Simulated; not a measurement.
Bands of CaTl$_{3}$

```
Ca Tl
1.0
     4.82514    0.00000    0.00000
     0.00000    4.82514    0.00000
     0.00000    0.00000    4.82514
Ca Tl
1 3
Cartesian
  0.0000 0.0000 0.0000
  0.0000 2.4126 2.4126
  2.4126 2.4126 0.0000
  2.4126 0.0000 2.4126
```

Atoms are numbered in the order listed.

The cell is the one relaxed in the Materials Project (mp-526), not relaxed further here; entries there can be hypothetical.

Spin–orbit coupling is left out, though it moves levels of the heavy atoms by tenths of an eV or more.

All numbers below come from DFT, PBEsol, all-electron LAPW, scalar-relativistic.

Numerical set-up: a Γ-centred 9×9×9 k mesh, Fermi–Dirac smearing of 0.05 eV, basis error target 1 meV/atom, no spin polarisation.

Points in fractions of the reciprocal vectors of this cell: Γ (0, 0, 0), X (0, 0.5, 0), M (0.5, 0.5, 0), R (0.5, 0.5, 0.5). The path joins them by straight lines in the order Γ–X–M–Γ–R–X–R–M; legs that retrace an earlier one aren't tabulated. Energies are in eV from the Fermi level.

Task: Is there a gap?

Result: none: with an odd electron count and no spin polarisation the bands can't all be full, a metal in this set-up (spin order or a larger cell could open a gap).

Task: List the levels between -14 and 5 eV at the symmetry points.

Result: 
Γ: -11.84, -11.83 (×3), -11.64 (×2), -11.38 (×3), -11.20 (×2), -11.05, -10.96 (×3), -9.50, -3.89 (×2), -1.29 (×3), 3.03 (×3), 3.09, 3.16 (×2), 3.95 (×3)
X: -11.78, -11.64, -11.56, -11.52 (×2), -11.43 (×2), -11.41 (×2), -11.39, -11.31 (×2), -11.24, -11.18, -10.96, -8.16, -7.21, -3.52, -0.54 (×2), 0.18, 1.14, 1.62 (×2), 2.85, 3.01, 3.43, 4.08 (×2)
M: -11.63 (×2), -11.55, -11.54, -11.46, -11.41 (×3), -11.36 (×3), -11.30, -11.26, -11.23 (×2), -6.83, -6.27 (×2), -2.99, 0.66 (×2), 1.06, 2.09 (×2), 2.45, 2.97, 3.12, 3.89
R: -11.72, -11.71 (×3), -11.58 (×3), -11.31 (×3), -11.31 (×2), -11.03 (×3), -5.67 (×3), -3.03, -2.16 (×3), 2.23, 3.51 (×2), 3.99 (×3)

Cost: the run behind this (4 atoms in its input) took 66 s of wall time on one thread (processor not recorded). The program was a development build.
